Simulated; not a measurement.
# ZnGaNO: the cost of one run

Program: an electronic-structure code. Level of theory: DFT PBE, scalar-relativistic, plane waves, PAW. These are calculated values, not measurements.

**1. The structure to begin with**

The structure is orthorhombic, space group Pmc2_1 (No. 26). Conventional cell: a = 3.270 Å, b = 5.624 Å, c = 5.305 Å, α = 90.00°, β = 90.00°, γ = 90.00°. Zn (site symmetry m) has 2 N at 1.98 Å and 2 O at 2.08 to 2.12 Å as nearest neighbours. Ga (site symmetry m) has 2 N at 1.91 Å and 2 O at 1.99 Å as nearest neighbours. Around N (site symmetry m) lie 2 Ga at 1.91 Å and 2 Zn at 1.98 Å. Around O (site symmetry m) lie 2 Ga at 1.99 Å and 2 Zn at 2.08 to 2.12 Å.

As a file:

```cif
data_structure
_symmetry_space_group_name_H-M 'P 1'
_symmetry_Int_Tables_number 1
_cell_length_a 6.2316
_cell_length_b 6.2316
_cell_length_c 6.5053
_cell_angle_alpha 105.294
_cell_angle_beta 105.294
_cell_angle_gamma 116.698
_cell_volume 195.10
loop_
_atom_site_label
_atom_site_type_symbol
_atom_site_fract_x
_atom_site_fract_y
_atom_site_fract_z
_atom_site_occupancy
Zn1 Zn 0.58419 0.09423 0.17842 1
Zn2 Zn 0.08419 0.59423 0.17842 1
Zn3 Zn 0.15577 0.16581 0.82158 1
Zn4 Zn 0.65577 0.66581 0.82158 1
Ga1 Ga 0.17771 0.17019 0.34790 1
Ga2 Ga 0.67771 0.67019 0.34790 1
Ga3 Ga 0.57981 0.07229 0.65210 1
Ga4 Ga 0.07981 0.57229 0.65210 1
N1 N 0.35298 0.98643 0.33941 1
N2 N 0.85298 0.48643 0.33941 1
N3 N 0.76357 0.89702 0.66059 1
N4 N 0.26357 0.39702 0.66059 1
O1 O 0.78420 0.89423 0.17843 1
O2 O 0.28420 0.39423 0.17843 1
O3 O 0.85577 0.46580 0.82157 1
O4 O 0.35577 0.96580 0.82157 1
```

It goes back to an entry of the Materials Project, which need not be the stable form.

The cell is taken as given, not relaxed at this level.

**2. Reference: the perfect supercell**

input.yaml reads:

```yaml
crystal:
  lattice:
    - [3.269982, 0.0, 5.304664]
    - [3.269982, 0.0, -5.304664]
    - [-3.269982, 5.623739, 0.0]
  atoms:
    - { symbol: Zn, position: [0.584193, 0.094227, 0.17842] }
    - { symbol: Zn, position: [0.084193, 0.594227, 0.17842] }
    - { symbol: Zn, position: [0.155773, 0.165807, 0.82158] }
    - { symbol: Zn, position: [0.655773, 0.665807, 0.82158] }
    - { symbol: Ga, position: [0.177709, 0.170194, 0.347903] }
    - { symbol: Ga, position: [0.677709, 0.670194, 0.347903] }
    - { symbol: Ga, position: [0.579806, 0.072291, 0.652097] }
    - { symbol: Ga, position: [0.079806, 0.572291, 0.652097] }
    - { symbol: "N", position: [0.3529785, 0.9864305, 0.339409] }
    - { symbol: "N", position: [0.8529785, 0.4864305, 0.339409] }
    - { symbol: "N", position: [0.7635695, 0.8970215, 0.660591] }
    - { symbol: "N", position: [0.2635695, 0.3970215, 0.660591] }
    - { symbol: O, position: [0.784197, 0.89423, 0.178427] }
    - { symbol: O, position: [0.284197, 0.39423, 0.178427] }
    - { symbol: O, position: [0.85577, 0.465803, 0.821573] }
    - { symbol: O, position: [0.35577, 0.965803, 0.821573] }
  symmetry: { detect: false }
basis:
  ecutwfc: 420
kpoints:
  mp_grid: { grid: [2, 2, 2], shift: [0.5, 0.5, 0.5] }
hamiltonian:
  xc: pbe
scf:
  occupations: { method: gaussian, width: 0.1 }
output:
  forces: true
  stress: true
  eigenvalues: true
```

On the command line:

```bash
dft run input.yaml --threads 4 --pin off --max-ram 5120MiB --backend cpu --events-out ev --progress --plain --runs-dir out
```

What time and memory should one allow on 4 threads of an Arm CPU, shared host?

About 4 s, with a peak of 0.62 GiB.
